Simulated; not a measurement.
# Cu2O (Cuprite) (Pn-3m): notebook, part 2 of 2

The steps go on from the part before.

## (4) Band structure, PBE

Input file input.yaml:

```yaml
crystal:
  lattice:
    - [4.26, 0.0, 0.0]
    - [0.0, 4.26, 0.0]
    - [0.0, 0.0, 4.26]
  atoms:
    - { symbol: Cu, position: [0.75, 0.25, 0.75] }
    - { symbol: Cu, position: [0.75, 0.75, 0.25] }
    - { symbol: Cu, position: [0.25, 0.75, 0.75] }
    - { symbol: Cu, position: [0.25, 0.25, 0.25] }
    - { symbol: O, position: [0.5, 0.5, 0.5] }
    - { symbol: O, position: [0.0, 0.0, 0.0] }
hamiltonian:
  xc: pbe
  pseudopotentials: { kind: paw, accuracy: standard }
kpoints:
  mp_grid: { grid: [6, 6, 6] }
  band_path:
    path:
      - [[0.0, 0.0, 0.0], [0.0, 0.5, 0.0], [0.5, 0.5, 0.0], [0.0, 0.0, 0.0], [0.5, 0.5, 0.5], [0.0, 0.5, 0.0]]
      - [[0.5, 0.5, 0.0], [0.5, 0.5, 0.5]]
    npoints: 14
scf:
  occupations: { method: fermi_dirac, width: 0.05 }
  n_extra_bands: 15
output:
  forces: true
  stress: true
  eigenvalues: true
  fatbands: false
```

Potentials or basis: SSSP efficiency PAW.

Command:

```sh
$ dft run input.yaml --threads 2 --pin off --max-ram 5632MiB --backend cpu --events-out ev --progress --plain --runs-dir out
```

The program printed:

```text
Warning: RAYON_NUM_THREADS=2 ignored (pool sized by the plan → 2); use --threads N
scf.n_extra_bands = 15 over 28 filled bands (N_el = 56.0): the run solves 43 bands
Engine: dft, x86_64-unknown-linux-gnu
Pseudopotentials: kind: paw
Pseudopotential: Cu, paw, valence charge 11, recommended cutoff 1224.512381 eV (normal), Cu.paw
Pseudopotential: O, paw, valence charge 6, recommended cutoff 680.284656 eV (normal), O.paw
Functional definition: PBE
  parameter kappa = 0.804
  parameter beta = 0.06672455060314922
  exchange = pbe_x(kappa = kappa, mu = beta*pi^2/3)
  correlation = pbe_c(beta = beta)
Crystal: 6 atoms, lattice volume = 77.309 Å³
Basis set: ecut = 1224.512381 eV, 7497 PW (Γ), exchange–correlation on 160×160×160 points (8 copies of the dense FFT grid, shifted against one another)
Bands: 43, of which v1, the nominal top of the filled ones, is band 28 counted from 1 (27 counted from 0)
Symmetry: 48 space group operations
Space group: Pn-3m (ITA 224), of the structure as read, at distance tolerance 4.3e-5 Å
k-points: 20 of 216
Non-local potential: Cu, projectors of the file, l = 0: 2, l = 1: 2, l = 2: 2
Non-local potential: O, projectors of the file, l = 0: 2, l = 1: 2
PAW form: compensated (Kresse and Joubert's): semilocal exchange-correlation on the pseudo side sees the compensation charge
PAW one-centre angular grid: Cu, 590 points (default); XC on 64 Gauss nodes
PAW one-centre angular grid: O, 110 points (default); XC on 64 Gauss nodes
Initial density: superposition of atomic densities (chi_scale 0.1, normalization cell, long waves kept (reshape's long-wave potential 0.00 eV rms))
Initial wavefunctions: pseudopotential atomic-orbital guess
Functional: x = pbe(κ = 0.804, μ = 0.2195149727645171), c = pbe(β = 0.06672455060314922)
SCF iter   1: F=—  HF=-12730.552727 eV  |F-HF|=—  |Δ(HF+E_count)|=         —  Δρ=1.08e-1  dr2=5.25e0  ethr=3.10e-3  ⟨swp⟩=6.2  Hψ=4042  notcnv=0  defer=42
preconditioner: auto → Resta (q_TF=auto, 2.586 Å⁻¹)  ε∞=6.5  [insulator: Δε(μ)=0.621 eV  Ē_g=13.431 eV  σ=0.050 eV  W_gap=0.99  n_scr=26 (ndim 8)  ℏωp=31.6 eV  f_vac=0.000  D(μ)=0.00/eV (n_scr^D=0)  ε∞_Penn≈6.5]
SCF iter   2: F=—  HF=-12729.595463 eV  |F-HF|=—  |Δ(HF+E_count)|=   9.57e-1  Δρ=3.77e-2  dr2=5.08e-1  ethr=3.10e-3  ⟨swp⟩=2.0  Hψ=1484  notcnv=0  defer=162
SCF iter   3: F=—  HF=-12729.481977 eV  |F-HF|=—  |Δ(HF+E_count)|=   1.13e-1  Δρ=1.44e-2  dr2=9.48e-2  ethr=9.07e-4  ⟨swp⟩=2.0  Hψ=1138  notcnv=0  defer=162
SCF iter   4: F=—  HF=-12729.457493 eV  |F-HF|=—  |Δ(HF+E_count)|=   2.45e-2  Δρ=2.18e-3  dr2=3.53e-3  ethr=1.69e-4  ⟨swp⟩=2.8  Hψ=1318  notcnv=0  defer=162
SCF iter   5: F=—  HF=-12729.457408 eV  |F-HF|=—  |Δ(HF+E_count)|=   8.51e-5  Δρ=6.53e-4  dr2=2.13e-4  ethr=6.31e-6  ⟨swp⟩=2.0  Hψ=1520  notcnv=0  defer=162
SCF iter   6: F=—  HF=-12729.457484 eV  |F-HF|=—  |Δ(HF+E_count)|=   7.63e-5  Δρ=1.45e-4  dr2=1.09e-5  ethr=3.80e-7  ⟨swp⟩=2.9  Hψ=1452  notcnv=0  defer=162
SCF iter   7: F=—  HF=-12729.457290 eV  |F-HF|=—  |Δ(HF+E_count)|=   1.94e-4  Δρ=1.92e-5  dr2=2.02e-7  ethr=1.96e-8  ⟨swp⟩=2.4  Hψ=1242  notcnv=0  defer=162
SCF iter   8: F=-12729.457290 eV  HF=-12729.457290 eV  |F-HF|=1.67e-9  |Δ(HF+E_count)|=   1.63e-7  Δρ=4.33e-6  dr2=9.53e-9  ethr=1.79e-10  ⟨swp⟩=10.6  Hψ=4558  notcnv=0
SCF 1 converged in 8 iterations: F = -12729.457290 eV  dr2 = 9.53e-9
NSCF: frozen V_eff on 86 k-points
SCF converged after 8 iterations
Free energy (F): -12729.457290 eV
Harris-Foulkes:  -12729.457290 eV  (|F-HF|=1.67e-9)
Internal energy: -12729.457208 eV  (E = F + TS)
E sigma→0 (E₀):  -12729.457249 eV
Entropy (-TS):   -0.000083 eV (-0.014 meV/atom)
Fermi energy:    8.820558 eV
--- Per-component energies (eV) ---
  E_band       = 241.236519
  E_kinetic    = 1545.585840
  E_local      = -5495.595689  (includes V_loc(G=0)·N_el)
  E_nonlocal   = 1272.960460
  E_hartree    = 2276.783317
  E_xc         = -2630.441260
  E_vxc        = -1659.070324  (∫ρ·V_xc dr)
  E_paw        = -5147.635243  (= ΣΔE_a)
  E_vpaw       = 23.795925  (= ΣTr[D̂ρ^β])
  E_aug_tail   = 0.000047  (compensation charges beyond the density's cutoff)
  E_ewald      = -4551.114680
  E_smearing   = -0.000083  (= −TS)
  E_closure    = 0.000000  (closes the sum)
  Σ components = -12729.457290   (vs F -12729.457290, Δ=0.00e0)
--- Forces (eV/Å), atoms counted from 1 ---
  atom   1  Cu     0.00000000    -0.00000000    -0.00000000
  atom   2  Cu     0.00000000    -0.00000000    -0.00000000
  atom   3  Cu     0.00000000    -0.00000000     0.00000000
  atom   4  Cu     0.00000000    -0.00000000     0.00000000
  atom   5  O      0.00000000    -0.00000000    -0.00000000
  atom   6  O     -0.00000000     0.00000000     0.00000000
  max |Σ_I F_I| component: 2.69e-28 eV/Å
--- Stress (GPa, compression-positive) ---
        3.423533      -0.000000       0.000000
       -0.000000       3.423533       0.000000
        0.000000       0.000000       3.423533
  P = ⅓ Tr σ = 3.4235 GPa (34.235 kbar)
--- Band table (eV; the first three rows and the last of 20) ---
  k-point 0: bands = ["-11.7087", "-10.9711", "1.2068", "1.2068", "1.2068", "3.6025", "3.6516", "3.6516", "3.6516", "5.4767", "5.4767", "5.6064", "5.6064", "5.6064", "6.4899", "6.4899", "6.6042", "6.6042", "6.6042", "6.7473", "6.7473", "6.7473", "6.9444", "6.9444", "6.9444", "8.5036", "8.5036", "8.5036", "9.0409", "9.7119", "9.7119", "16.4143", "16.4143", "16.4143", "17.7928", "17.7928", "17.7928", "19.0383", "21.1573", "21.1573", "21.1573", "21.1900", "21.1900"]
  k-point 1: bands = ["-11.6587", "-11.0195", "1.2761", "1.3096", "1.3096", "3.0517", "3.3915", "3.3915", "4.0651", "5.5257", "5.6076", "5.6362", "5.7986", "5.7986", "6.4773", "6.5096", "6.5450", "6.6415", "6.6415", "6.6531", "6.8032", "6.8032", "6.8093", "6.9207", "6.9207", "7.6371", "8.4355", "8.4355", "9.2804", "10.1501", "10.6313", "15.9489", "16.2834", "16.2834", "16.4663", "17.2104", "17.2104", "20.0435", "20.9980", "21.3317", "21.9188", "21.9188", "22.8708"]
  k-point 2: bands = ["-11.5223", "-11.1528", "1.4936", "1.5860", "1.5860", "2.4180", "2.8782", "2.8782", "4.5207", "5.5115", "5.6762", "5.9118", "6.1196", "6.1196", "6.2904", "6.3637", "6.4480", "6.5636", "6.5926", "6.5926", "6.7179", "6.7633", "6.8461", "6.8461", "7.0981", "7.0981", "8.2533", "8.2533", "9.9317", "11.2316", "11.2392", "14.4963", "16.0222", "16.0222", "16.1458", "16.4491", "16.4491", "19.8041", "21.3316", "22.3075", "22.9381", "22.9381", "23.0145"]
  k-point 19: bands = ["-11.5296", "-11.0495", "1.3034", "1.3034", "1.3034", "2.7654", "2.7654", "2.7654", "5.2647", "5.2647", "5.2647", "5.9790", "5.9790", "6.2120", "6.2120", "6.2120", "6.5590", "6.5590", "6.5590", "6.7590", "6.7590", "6.7590", "6.8905", "6.8905", "7.5226", "7.9337", "7.9337", "7.9337", "10.9308", "10.9308", "10.9308", "13.3729", "13.3729", "13.3729", "15.5828", "16.1723", "22.3913", "22.3913", "23.4725", "23.4725", "23.4725", "24.7866", "24.7866"]
```

Wall time 32 s (2 threads of Intel Xeon Platinum 8488C (Sapphire Rapids), shared host); peak memory 1.3 GiB.

What came out:

* Free energy: -12729.4573 eV
* Pressure: 3.4 GPa
* Band gap on the k mesh: 0.54 eV, direct
* Band gap along the path: 0.54 eV, direct

Levels at the corners of the path, in eV from the valence-band top:
| point | band 24 | band 25 | band 26 | band 27 | band 28 | band 29 | band 30 | band 31 | band 32 | band 33 |
| --- | --- | --- | --- | --- | --- | --- | --- | --- | --- | --- |
| Γ | -1.56 | -1.56 | 0.00 | 0.00 | 0.00 | 0.54 | 1.21 | 1.21 | 7.91 | 7.91 |
| X | -1.68 | -1.20 | -1.20 | -0.39 | -0.39 | 2.25 | 2.25 | 4.21 | 4.21 | 7.39 |
| M | -1.48 | -1.21 | -1.21 | -0.66 | -0.66 | 1.90 | 1.90 | 3.84 | 3.84 | 6.78 |
| Γ | -1.56 | -1.56 | 0.00 | 0.00 | 0.00 | 0.54 | 1.21 | 1.21 | 7.91 | 7.91 |
| R | -1.61 | -0.98 | -0.57 | -0.57 | -0.57 | 2.43 | 2.43 | 2.43 | 4.87 | 4.87 |
| X | -1.68 | -1.20 | -1.20 | -0.39 | -0.39 | 2.25 | 2.25 | 4.21 | 4.21 | 7.39 |
| M | -1.48 | -1.21 | -1.21 | -0.66 | -0.66 | 1.90 | 1.90 | 3.84 | 3.84 | 6.78 |
| R | -1.61 | -0.98 | -0.57 | -0.57 | -0.57 | 2.43 | 2.43 | 2.43 | 4.87 | 4.87 |

## (5) Band structure, PBE

input.yaml: that of step 4 with these lines changed.

```diff
@@ -14,3 +14,3 @@
   xc: pbe
-  pseudopotentials: { kind: paw, accuracy: standard }
+  pseudopotentials: { kind: paw, source: jth }
 kpoints:
```

Potentials or basis: JTH PAW.

Command:

```sh
$ dft run input.yaml --threads 2 --pin off --max-ram 5632MiB --backend cpu --events-out ev --progress --plain --runs-dir out
```

Run time: 51 s. Hardware: 2 threads of Intel Xeon Platinum 8488C (Sapphire Rapids), shared host; peak memory 1.3 GiB.

It converged, with:

| Quantity | Value |
| --- | --- |
| Free energy | -27630.0474 eV |
| Pressure | 3.5 GPa |
| Band gap on the k mesh | 0.54 eV, direct |
| Band gap along the path | 0.54 eV, direct |

Levels at the corners of the path, in eV from the valence-band top:
```
point  band 42  band 43  band 44  band 45  band 46  band 47
    Γ     0.00     0.00     0.00     0.54     1.19     1.19
    X    -1.20    -0.39    -0.39     2.25     2.25     4.20
    M    -1.22    -0.66    -0.66     1.90     1.90     3.83
    Γ     0.00     0.00     0.00     0.54     1.19     1.19
    R    -0.57    -0.57    -0.57     2.41     2.41     2.41
    X    -1.20    -0.39    -0.39     2.25     2.25     4.20
    M    -1.22    -0.66    -0.66     1.90     1.90     3.83
    R    -0.57    -0.57    -0.57     2.41     2.41     2.41
```

## (6) Overview

| potentials or basis | cutoff (eV) | gap on the mesh (eV) | pressure (GPa) |
| --- | --- | --- | --- |
| built-in PAW | 420 | 0.53 | 3.2 |
| built-in PAW earlier set | 1050 | 0.54 | 3.2 |
| SSSP efficiency PAW | 1225 | 0.54 | 3.4 |
| JTH PAW | 1380 | 0.54 | 3.5 |

Alike in all rows: task band structure; level PBE; no spin polarisation; cell as given; k mesh 6 × 6 × 6; smearing fermi-dirac 0.05 eV.

Total energies depend on the potentials used, so only differences within one code and one set of settings carry meaning.

## (7) Against experiment

Step 2. A measured gap of Cu2O is 2.17 eV (direct; quoted in “Importance of surface oxygen vacancies for ultrafast hot carrier relaxation and transport in Cu2O”, 2021, arxiv:2103.03167); the calculated 0.53 eV misses it by -1.64 eV. So large a miss can be the level of theory's own, or it may mean another phase, state or a wrong row. The value is that of PBE, without temperature or zero-point motion. Semilocal functionals fall short of measured gaps as a rule.

Step 3. Against the measured gap of Cu2O, 2.17 eV (direct; quoted in “Importance of surface oxygen vacancies for ultrafast hot carrier relaxation and transport in Cu2O”, 2021, arxiv:2103.03167), the calculated 0.54 eV is off by -1.63 eV. So large a miss can be the level of theory's own, or it may mean another phase, state or a wrong row. The value is that of PBE, without temperature or zero-point motion. Semilocal functionals fall short of measured gaps as a rule.

Step 4. Against the measured gap of Cu2O, 2.17 eV (direct; quoted in “Importance of surface oxygen vacancies for ultrafast hot carrier relaxation and transport in Cu2O”, 2021, arxiv:2103.03167), the calculated 0.54 eV is off by -1.63 eV. So large a miss can be the level of theory's own, or it may mean another phase, state or a wrong row. The value is that of PBE, without temperature or zero-point motion. Semilocal functionals fall short of measured gaps as a rule.

Step 5. Against the measured gap of Cu2O, 2.17 eV (direct; quoted in “Importance of surface oxygen vacancies for ultrafast hot carrier relaxation and transport in Cu2O”, 2021, arxiv:2103.03167), the calculated 0.54 eV is off by -1.63 eV. So large a miss can be the level of theory's own, or it may mean another phase, state or a wrong row. The value is that of PBE, without temperature or zero-point motion. Semilocal functionals fall short of measured gaps as a rule.
